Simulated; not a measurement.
**AlPt: single point with PBE**

The system is AlPt.

```
Pt Al
1.0
     3.09155    0.00000    0.00000
     0.00000    3.09155    0.00000
     0.00000    0.00000    3.09155
Pt Al
1 1
Direct
  0.50628 0.51970 0.49067
  0.99902 0.99472 0.00385
```

The cell comes from a database or a generator and needn't be the stable form of this composition.

The cell isn't the ideal one: atoms moved at random, drawn with an rms of 0.05 Å.

| Item | Value |
| --- | --- |
| Program | unnamed code |
| Task | single point |
| Functional | PBE |
| Potentials or basis | built-in PAW |
| Cutoff | 420 eV (not typed: the program's choice for these potentials) |
| k mesh | 9 × 9 × 9 |
| Occupations | fermi-dirac, width 0.05 eV |
| Spin | no spin polarisation |

The pressure is 0.2 GPa. The largest force is 0.346 eV/Å and the band gap on the k mesh is none (metal or under the smearing width).

Forces on the atoms (eV/Å):
```
Pt  -0.088 -0.294  0.158
Al   0.088  0.294 -0.158
```

Stress tensor (GPa, compression positive):
```
 0.34  0.22 -0.12
 0.22  0.10 -0.40
-0.12 -0.40  0.29
```

Levels at points of the mesh, in eV from the Fermi level:
| k point | band 8 | band 9 | band 10 | band 11 | band 12 | band 13 | band 14 | band 15 |
| --- | --- | --- | --- | --- | --- | --- | --- | --- |
| (0.00, 0.00, 0.00) | -2.60 | -2.59 | -2.58 | 3.92 | 3.92 | 3.93 | 9.03 | 9.05 |

Wall time 5.5 s on 2 threads of Intel(R) Xeon(R) Processor @ 2.70GHz, with other jobs on the host, peak memory 0.48 GiB.

Spin-orbit coupling is left out, which matters for the levels of Pt.
